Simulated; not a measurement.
YbSi2:

```xyz
3
Lattice="3.7710 0.0000 0.0000 -1.8855 3.2658 0.0000 0.0000 0.0000 4.0980" Properties=species:S:1:pos:R:3 pbc="T T T"
Yb    0.0000    0.0000    0.0000
Si    1.8855    1.0886    2.0490
Si    0.0000    2.1772    2.0490
```

- Program: an electronic-structure code
- Task: single point
- Functional: PBEsol
- Potentials or basis: built-in PAW
- Cutoff: 420 eV (not typed: the program's choice for these potentials)
- k mesh: 8 × 8 × 7
- Occupations: fermi-dirac, width 0.05 eV
- Spin: collinear spin, ferromagnetic start
- Starting moments: [1.0, 0.0, 0.0] μB

On this cell: pressure 11.3 GPa; largest force under 0.003 eV/Å; net moment 0.00 μB per cell; band gap on the k mesh none (metal or under the smearing width).

The same run follows on a disturbed copy (atoms moved at random, drawn with an rms of 0.05 Å):

```
Yb Si
1.0
     3.77100    0.00000    0.00000
    -1.88550    3.26578    0.00000
     0.00000    0.00000    4.09800
Yb Si
1 2
Direct
  0.99066 0.99453 0.00310
  0.68439 0.33389 0.49583
  0.32864 0.66308 0.50676
```

What does the disturbed cell give?

The energy (extrapolated to zero smearing) moves by +22.9 meV/atom; pressure 11.8 GPa; largest force 1.766 eV/Å; net moment 0.00 μB per cell; band gap on the k mesh none (metal or under the smearing width).

Forces in eV/Å, atoms in the order of the input:
```
Yb   0.302  0.058 -0.068
Si  -1.714 -0.423 -0.030
Si   1.413  0.365  0.098
```

Stress tensor (GPa, compression positive):
```
20.61  4.87  0.08
 4.87 18.40  0.04
 0.08  0.04 -3.65
```

Caveats: spin-orbit coupling is left out, which moves the levels of the heavy elements; without U or exact exchange the f levels are misplaced, which can close gaps and shift moments and volumes; the PAW data sets come from PBE, with cores solved anew for the run's functional, which leaves a small shift of forces and pressure; the starting moments weren't kept.

Time and hardware: of two timed runs behind this (PBEsol single point; inputs of 3 atoms), the shorter took 6.2 s of wall time and the longer 55 s, on one thread of Intel Xeon at 2.3 GHz. Launch command: `dft run input.yaml --threads 1 --pin off --max-ram 3584MiB --backend cpu --events-out ev --progress --plain --runs-dir out`. The hosts were shared, so the times are rough. The program was a development build.
